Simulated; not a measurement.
# Zr2Ni (I4/mcm): equation of state

How stiff is Zr2Ni in PBE, and what volume does it want? The cell is scaled to several volumes.

Everything below comes from runs of the program. Logs are shortened: lines on timing, memory, paths and dates and some standing lists are left out, and cuts for length are marked.

## (1) The crystal as given

It takes space group I4/mcm (No. 140, tetragonal). Conventional cell: a = 6.487 Å, b = 6.487 Å, c = 5.266 Å, α = 90.00°, β = 90.00°, γ = 90.00°. Around Zr (site symmetry m2m) lie 4 Ni at 2.76 Å and 3 Zr at 3.01 to 3.07 Å. Around Ni (site symmetry 422) lie 2 Ni at 2.63 Å and 8 Zr at 2.76 Å.

## (2) Single point, PBE, collinear spin, ferromagnetic start, 17.36 Å³/atom (volume scaled by 0.94)

input.yaml

```yaml
crystal:
  lattice:
    - [-3.1775324401, 3.1775324401, 2.579054307]
    - [3.1775324401, -3.1775324401, 2.579054307]
    - [3.1775324401, 3.1775324401, -2.579054307]
  atoms:
    - { symbol: Zr, position: [0.3359, 0.1641, 0.5] }
    - { symbol: Zr, position: [0.8359, 0.3359, 0.1718] }
    - { symbol: Zr, position: [0.6641, 0.8359, 0.5] }
    - { symbol: Zr, position: [0.1641, 0.6641, 0.8282] }
    - { symbol: Ni, position: [0.25, 0.25, 0.0], spin: 1.0 }
    - { symbol: Ni, position: [0.75, 0.75, 0.0], spin: 1.0 }
hamiltonian:
  xc: pbe
  pseudopotentials: { kind: paw }
magnetization:
  spin_polarized: true
kpoints:
  mp_grid: { grid: [7, 7, 7] }
scf:
  occupations: { method: fermi_dirac, width: 0.05 }
output:
  forces: true
  stress: true
  eigenvalues: true
```

Potentials or basis: built-in PAW.

Run with:

```console
> dft run input.yaml --threads 2 --pin off --max-ram 5120MiB --backend cpu --events-out ev --progress --plain --runs-dir out
```

Output:

```text
Warning: RAYON_NUM_THREADS=2 ignored (pool sized by the plan → 2); use --threads N
Engine: dft, x86_64-unknown-linux-gnu
Pseudopotentials: kind: paw
Pseudopotential: Zr, paw, valence charge 12, recommended cutoff 420 eV (normal), Zr.paw
Pseudopotential: Ni, paw, valence charge 18, recommended cutoff 420 eV (normal), Ni.paw
Functional definition: PBE
  parameter kappa = 0.804
  parameter beta = 0.06672455060314922
  exchange = pbe_x(kappa = kappa, mu = beta*pi^2/3)
  correlation = pbe_c(beta = beta)
Crystal: 6 atoms, lattice volume = 104.160 Å³
Basis set: ecut = 420 eV, 2057 PW (Γ), exchange–correlation on 72×72×72 points (8 copies of the dense FFT grid, shifted against one another)
Bands: 52, of which v1, the nominal top of the filled ones, is band 42 counted from 1 (41 counted from 0)
Symmetry: 16 space group operations
Space group: I4/mcm (ITA 140), of the structure as read, at distance tolerance 4.7e-5 Å
Magnetic group: BNS 140.541 (UNI 1201), of the structure as read, at distance tolerance 4.7e-5 Å
k-points: 40 of 343
Non-local potential: Zr, projectors of the file, l = 0: 3, l = 1: 2, l = 2: 2, l = 3: 2
Non-local potential: Ni, projectors of the file, l = 0: 3, l = 1: 2, l = 2: 3, l = 3: 1
PAW form: soft (Blöchl's): semilocal exchange-correlation on the pseudo side does not see the compensation charge
PAW one-centre angular grid: Zr, 590 points (default); XC on 64 Gauss nodes
PAW one-centre angular grid: Ni, 590 points (default); XC on 64 Gauss nodes
Initial density: superposition of atomic densities (chi_scale 0.1, normalization cell, long waves kept (reshape's long-wave potential 0.00 eV rms))
Starting moments: Σ|m| = 2 μB on 2 of 6 sites
Initial wavefunctions: pseudopotential atomic-orbital guess
Functional: x = pbe(κ = 0.804, μ = 0.2195149727645171), c = pbe(β = 0.06672455060314922)
SCF iter   1: F=—  HF=-28418.507429 eV  |F-HF|=—  |Δ(HF+E_count)|=         —  Δρ=1.12e-1 (↑1.12e-1 ↓1.97e-2)  dr2=1.39e1  dr2_m=2.41e0  M=0.292 μB ∫|m|=0.538 μB  β_m=0.30  ethr=3.10e-3  ⟨swp⟩=5.4  Hψ=12987  notcnv=0  defer=4
Mixer restart at iter 1: flushing history
preconditioner: auto → Kerker (q_TF=auto, 2.632 Å⁻¹)  [metal: Δε(μ)=0.001 eV  Ē_g=13.611 eV  σ=0.050 eV  W_gap=0.00  n_scr=34 (ndim 8)  ℏωp=28.2 eV  f_vac=0.000  D(μ)=6.21/eV (n_scr^D=70)]
spin=Collinear: Kerker preconditioning applied to the charge; magnetization (m = ρ↑ − ρ↓) channel mixes plain (no charge-response kernel on spin).
SCF iter   2: F=—  HF=-28414.135272 eV  |F-HF|=—  |Δ(HF+E_count)|=    4.37e0  Δρ=6.18e-2 (↑2.53e-2 ↓6.18e-2)  dr2=1.08e0  dr2_m=1.58e0  M=0.195 μB ∫|m|=0.335 μB  β_m=0.31  ethr=3.10e-3  ⟨swp⟩=2.9  Hψ=9144  notcnv=0  defer=110
SCF iter   3: F=—  HF=-28415.109922 eV  |F-HF|=—  |Δ(HF+E_count)|=   9.75e-1  Δρ=3.68e-2 (↑2.84e-2 ↓3.68e-2)  dr2=2.46e-1  dr2_m=9.41e-1  M=0.140 μB ∫|m|=0.273 μB  β_m=0.23  ethr=1.29e-3  ⟨swp⟩=2.4  Hψ=8254  notcnv=0  defer=106
SCF iter   4: F=—  HF=-28415.813387 eV  |F-HF|=—  |Δ(HF+E_count)|=   7.03e-1  Δρ=3.10e-2 (↑1.21e-2 ↓3.10e-2)  dr2=3.93e-1  dr2_m=4.02e-1  M=0.086 μB ∫|m|=0.187 μB  β_m=0.57  ethr=2.93e-4  ⟨swp⟩=2.9  Hψ=6259  notcnv=0  defer=106
SCF iter   5: F=—  HF=-28416.654666 eV  |F-HF|=—  |Δ(HF+E_count)|=   8.41e-1  Δρ=5.69e-3 (↑5.69e-3 ↓2.29e-3)  dr2=2.43e-2  dr2_m=4.29e-3  M=0.004 μB ∫|m|=0.040 μB  β_m=0.78  ethr=2.93e-4  ⟨swp⟩=3.6  Hψ=8781  notcnv=0  defer=106
SCF iter   6: F=—  HF=-28416.649971 eV  |F-HF|=—  |Δ(HF+E_count)|=   4.69e-3  Δρ=3.40e-3 (↑3.40e-3 ↓2.81e-3)  dr2=2.20e-2  dr2_m=1.05e-4  M=-0.003 μB ∫|m|=0.015 μB  β_m=0.89  ethr=2.89e-5  ⟨swp⟩=2.1  Hψ=6861  notcnv=0  defer=100
SCF iter   7: F=—  HF=-28416.657149 eV  |F-HF|=—  |Δ(HF+E_count)|=   7.18e-3  Δρ=2.15e-4 (↑2.15e-4 ↓1.44e-4)  dr2=3.93e-5  dr2_m=1.25e-5  M=-0.002 μB ∫|m|=0.004 μB  β_m=0.95  ethr=2.62e-5  ⟨swp⟩=2.0  Hψ=6251  notcnv=0  defer=101
SCF iter   8: F=—  HF=-28416.657190 eV  |F-HF|=—  |Δ(HF+E_count)|=   4.08e-5  Δρ=1.58e-4 (↑1.58e-4 ↓7.64e-5)  dr2=4.93e-5  dr2_m=1.68e-6  M=-0.001 μB ∫|m|=0.003 μB  β_m=0.94  ethr=4.68e-8  ⟨swp⟩=2.0  Hψ=7002  notcnv=0  defer=101
SCF iter   9: F=—  HF=-28416.657198 eV  |F-HF|=—  |Δ(HF+E_count)|=   7.96e-6  Δρ=1.37e-4 (↑1.37e-4 ↓8.94e-5)  dr2=4.66e-5  dr2_m=5.62e-7  M=-0.001 μB ∫|m|=0.001 μB  β_m=0.97  ethr=4.68e-8  ⟨swp⟩=1.0  Hψ=4160  notcnv=0  defer=101
SCF iter  10: F=—  HF=-28416.657197 eV  |F-HF|=—  |Δ(HF+E_count)|=   1.27e-6  Δρ=5.13e-5 (↑5.13e-5 ↓3.51e-5)  dr2=6.63e-6  dr2_m=6.75e-8  M=-0.000 μB ∫|m|=0.001 μB  β_m=0.98  ethr=4.68e-8  ⟨swp⟩=1.9  Hψ=4633  notcnv=0  defer=101
SCF iter  11: F=—  HF=-28416.657197 eV  |F-HF|=—  |Δ(HF+E_count)|=   2.96e-7  Δρ=3.20e-6 (↑1.09e-6 ↓3.20e-6)  dr2=1.05e-8  dr2_m=1.59e-9  M=-0.000 μB ∫|m|=0.000 μB  β_m=0.99  ethr=7.89e-9  ⟨swp⟩=2.0  Hψ=5251  notcnv=0  defer=101
SCF iter  12: F=—  HF=-28416.657197 eV  |F-HF|=—  |Δ(HF+E_count)|=   7.10e-9  Δρ=1.61e-6 (↑1.61e-6 ↓8.11e-7)  dr2=4.24e-9  dr2_m=2.65e-10  M=-0.000 μB ∫|m|=0.000 μB  β_m=1.00  ethr=1.25e-11  ⟨swp⟩=2.0  Hψ=7581  notcnv=0  defer=101
SCF iter  13: F=-28416.657197 eV  HF=-28416.657197 eV  |F-HF|=3.60e-10  |Δ(HF+E_count)|=  8.37e-11  Δρ=5.59e-7 (↑5.59e-7 ↓2.32e-7)  dr2=4.96e-10  dr2_m=5.63e-11  M=-0.000 μB ∫|m|=0.000 μB  ethr=5.04e-12  ⟨swp⟩=6.2  Hψ=10621  notcnv=0
SCF 1 converged in 13 iterations: F = -28416.657197 eV  dr2 = 4.96e-10
WARN: the starting moments were not kept: the SCF closed with an absolute magnetisation of 4.5e-5 μB, where they sum to 2 μB in size (2 sites). That is at most 0.1 of that sum. Measured as dr2_m measures the in/out step, that magnetisation stands 1.3e-10 eV from none, at or under the dr2_threshold of 1.0e-7 eV: it is no larger than a step whose dr2_m would equal this threshold. The system may hold no moment; this SCF shows only that its start led to no more than that. To try another start: raise the starting moments (crystal.atoms[].spin, magnetization.per_species, magnetization.initial_magnetization, or on a non-collinear deck that types none of these the spinor_matrix: blocks that start its atoms; where the total moment is fixed, keep their sum and leave initial_magnetization as it is; typed ones take the place of any that the run laid by itself, positive ones on a crystal's lanthanoids without a Hubbard term where scf.initial_density.shell_occupations: [] is typed) or, if the notice of its spin-set hold's release reads "site moments contracting" or "site moments show no strong build", lengthen the hold (scf.mixing.spin_hold: { on: { confirm: 4 } }). Each may lead to a state that holds a moment. A second SCF, from the converged charge density, with the starting moments and any scf.initial_density.shell_occupations laid on it anew, would have followed, and was not run: the deck does not ask for one (magnetization.retry_lost_moments is false, the default). To let it run, set magnetization.retry_lost_moments: true and run the deck again, where that key's refused combinations let it; where memory then withholds it, that run's warning says so.
SCF converged after 13 iterations
Magnetization: -0.0000 μB (42.0000 up, 42.0000 down)
Absolute magnetization: 0.0000 μB (∫|ρ↑−ρ↓|, with the PAW one-centre terms)
Spin contamination: 0.0000 ħ² per cell (⟨S²⟩ above its minimum at these occupations)
Per-site moments (μB) at R_I (Å): [(-4.095397267548916e-6, 1.1150669498440904), (-4.095397267510193e-6, 1.11506694984409), (-4.095397267532641e-6, 1.1150669498440904), (-4.0953972674904974e-6, 1.1150669498440904), (2.5246603186482593e-6, 1.0638599016375), (2.52466031861533e-6, 1.0638599016375)]
Free energy (F): -28416.657197 eV
Harris-Foulkes:  -28416.657197 eV  (|F-HF|=3.60e-10)
Internal energy: -28416.602679 eV  (E = F + TS)
E sigma→0 (E₀):  -28416.629938 eV
Entropy (-TS):   -0.054518 eV (-9.086 meV/atom)
Fermi energy:    16.372486 eV
--- Per-component energies (eV) ---
  E_band       = -904.985964
  E_kinetic    = 1911.783730
  E_local      = -11378.656245  (includes V_loc(G=0)·N_el)
  E_nonlocal   = 1587.327149
  E_hartree    = 4667.120994
  E_xc         = -822.187389
  E_vxc        = -990.434687  (∫ρ·V_xc dr)
  E_paw        = -15073.793603  (= ΣΔE_a)
  E_vpaw       = -1369.251677  (= ΣTr[D̂ρ^β])
  E_aug_tail   = 0.001087  (compensation charges beyond the density's cutoff)
  E_ewald      = -9308.198401
  E_smearing   = -0.054518  (= −TS)
  E_closure    = -0.000000  (closes the sum)
  Σ components = -28416.657197   (vs F -28416.657197, Δ=0.00e0)
--- Forces (eV/Å), atoms counted from 1 ---
  atom   1  Zr    -0.12094400     0.12094400    -0.00000000
  atom   2  Zr     0.12094400     0.12094400     0.00000000
  atom   3  Zr     0.12094400    -0.12094400    -0.00000000
  atom   4  Zr    -0.12094400    -0.12094400     0.00000000
  atom   5  Ni     0.00000000     0.00000000     0.00000000
  atom   6  Ni     0.00000000     0.00000000     0.00000000
  max |Σ_I F_I| component: 4.16e-17 eV/Å
--- Stress (GPa, compression-positive) ---
        9.001070       0.000000      -0.000000
        0.000000       9.001070      -0.000000
        0.000000      -0.000000       7.686802
  P = ⅓ Tr σ = 8.5630 GPa (85.630 kbar)
--- Band table (eV; the first three rows and the last of 80) ---
  k-point 0 ↑: bands = ["-87.1221", "-87.1152", "-47.5793", "-47.5015", "-47.5015", "-47.5007", "-47.4940", "-47.4940", "-32.0029", "-31.8840", "-31.7824", "-31.7824", "-10.3861", "-10.2694", "-10.2694", "-10.2595", "-10.1410", "-10.1410", "-9.9537", "-9.8814", "-9.8207", "-9.5569", "-9.5569", "-9.5040", "9.6428", "12.4046", "12.6879", "12.9909", "12.9909", "13.7171", "13.9645", "14.0062", "14.0579", "14.7082", "14.7082", "14.9387", "15.4128", "15.4128", "15.4611", "16.2381", "16.2381", "16.4120", "16.4416", "16.7554", "16.7554", "16.9732", "18.1502", "18.1884", "18.3240", "18.7794", "18.7794", "20.6201"]
  k-point 1 ↑: bands = ["-87.1221", "-87.1152", "-47.5793", "-47.5015", "-47.5015", "-47.5007", "-47.4940", "-47.4940", "-31.9949", "-31.8845", "-31.7898", "-31.7823", "-10.3654", "-10.3003", "-10.2994", "-10.2710", "-10.1360", "-10.0793", "-9.9378", "-9.8419", "-9.8404", "-9.6042", "-9.5573", "-9.5132", "9.8461", "12.5188", "12.5796", "13.0587", "13.0745", "13.6158", "13.8834", "13.9534", "13.9812", "14.7161", "14.7643", "14.8254", "15.3397", "15.4433", "15.5168", "16.0430", "16.1663", "16.2977", "16.4583", "16.7371", "16.7858", "17.0428", "18.2026", "18.3764", "18.4986", "18.6629", "18.6811", "20.7371"]
  k-point 2 ↑: bands = ["-87.1221", "-87.1152", "-47.5793", "-47.5016", "-47.5015", "-47.5007", "-47.4940", "-47.4940", "-31.9747", "-31.8852", "-31.8093", "-31.7822", "-10.3537", "-10.3388", "-10.2995", "-10.2745", "-10.1133", "-10.0109", "-9.9317", "-9.8682", "-9.7537", "-9.7126", "-9.5611", "-9.5419", "10.3973", "12.4703", "12.8079", "13.0720", "13.2580", "13.3886", "13.5919", "13.9489", "13.9719", "14.3663", "14.7327", "14.8020", "15.0870", "15.4216", "15.5773", "15.8526", "15.9470", "16.0716", "16.6831", "16.6948", "16.8869", "17.0126", "18.3478", "18.4857", "18.4994", "18.8854", "18.9396", "20.4437"]
  k-point 39 ↓: bands = ["-87.1221", "-87.1152", "-47.5794", "-47.5017", "-47.5017", "-47.5007", "-47.4940", "-47.4940", "-31.8960", "-31.8829", "-31.8372", "-31.8348", "-10.5696", "-10.3913", "-10.2577", "-10.0997", "-10.0675", "-9.9890", "-9.8996", "-9.7717", "-9.7436", "-9.7390", "-9.6350", "-9.6179", "11.9571", "12.8983", "13.0103", "13.0368", "13.3471", "13.6527", "13.6752", "13.8574", "13.8709", "13.8993", "14.0428", "14.2417", "14.7112", "14.7441", "15.6309", "15.6572", "15.6861", "16.2382", "16.2654", "17.0090", "17.5459", "17.7371", "17.7698", "18.0389", "18.8203", "19.2835", "19.6100", "19.7497"]
```

It took 11 s on 2 threads of INTEL XEON PLATINUM 8581C at 2.10GHz (Emerald Rapids), shared host; peak memory 0.7 GiB.

What came out:

```yaml
Free_energy: -28416.6572 eV
Pressure: 8.6 GPa
Largest_force: 0.171 eV/Å
Band_gap_on_the_k_mesh: none (metal or under the smearing width)
Net_moment: 0.00 μB per cell
Absolute_moment: 0.00 μB per cell
```

Caveat: the starting moments weren't kept.

(Part 1 of 2 ends here.)
